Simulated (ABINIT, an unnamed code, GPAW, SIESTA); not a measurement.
## Mo2C: programs and potentials compared

```
Mo C
1.0
     3.05605    0.00000    0.00000
    -1.52802    2.64662    0.00000
     0.00000    0.00000    4.63896
Mo C
2 1
Direct
  0.66399 0.32570 0.75906
  0.33366 0.67430 0.24606
  0.01016 0.01320 0.50049
```

The cell comes from a database or a generator and needn't be the stable form of this composition.

Atoms were shifted at random by some hundredths of an Å from the given cell, which wasn't relaxed again for these runs.

Alike in all runs: task single point; functional PBEsol; k mesh 10 × 10 × 6; occupations fermi-dirac, width 0.05 eV; no spin polarisation; no spin-orbit coupling. Pressure is positive in compression and, in plane waves, holds the error of the finite cutoff.

| program and potentials | plane-wave cutoff (eV) | notes | band gap (eV) | pressure (GPa) | largest force (eV/Å) | energy over the undisturbed cell (meV/atom) |
| --- | --- | --- | --- | --- | --- | --- |
| SIESTA, files PseudoDojo sr-pbesol-0.4.1-standard, DZP (energy shift 0.003 Ry; two zetas on semicore shells) | - | atomic basis | no gap | -4.18 | 0.779 | 7.35 |
| unnamed code, all-electron LAPW, scalar-relativistic | - | - | no gap | -7.84 | 1.071 | - |
| GPAW, PAW data sets generated for this functional | 800 | - | no gap | -8.29 | 1.059 | 14.84 |
| ABINIT, PseudoDojo NC SR PBEsol v0.4.1 standard | 1116 | - | no gap | -7.35 | 1.039 | - |

Force on atom 1 (Mo), eV/Å:

```json
{"program and potentials": "SIESTA, files PseudoDojo sr-pbesol-0.4.1-standard, DZP (energy shift 0.003 Ry; two zetas on semicore shells)", "x": "0.027", "y": "0.476", "z": "-0.616"}
{"program and potentials": "unnamed code, all-electron LAPW, scalar-relativistic", "x": "0.030", "y": "0.427", "z": "-0.982"}
{"program and potentials": "GPAW, PAW data sets generated for this functional", "x": "0.030", "y": "0.425", "z": "-0.970"}
{"program and potentials": "ABINIT, PseudoDojo NC SR PBEsol v0.4.1 standard", "x": "0.030", "y": "0.431", "z": "-0.945"}
```

None finds a gap. The pressure spans -8.29 (GPAW, PAW data sets generated for this functional) to -4.18 GPa (SIESTA, files PseudoDojo sr-pbesol-0.4.1-standard, DZP (energy shift 0.003 Ry; two zetas on semicore shells)), with all-electron results at -7.84. The pressure on the cell as given of SIESTA, files PseudoDojo sr-pbesol-0.4.1-standard, DZP (energy shift 0.003 Ry; two zetas on semicore shells) lies far from the others; the cause wasn't traced. Rows in atomic bases carry the error of their basis and grid, which can be large.

Differences between rows come from potentials, basis sets and numerical settings, since the functional is the same but for its coding. Runs on potential files found faulty are left out.

Wall-clock with 3 atoms in the input: PBEsol single point in the unnamed code, 3.3 min on 2 threads, on Arm Neoverse V1 or Arm Neoverse V2. The hosts were shared with other jobs. The unnamed code was a development build.
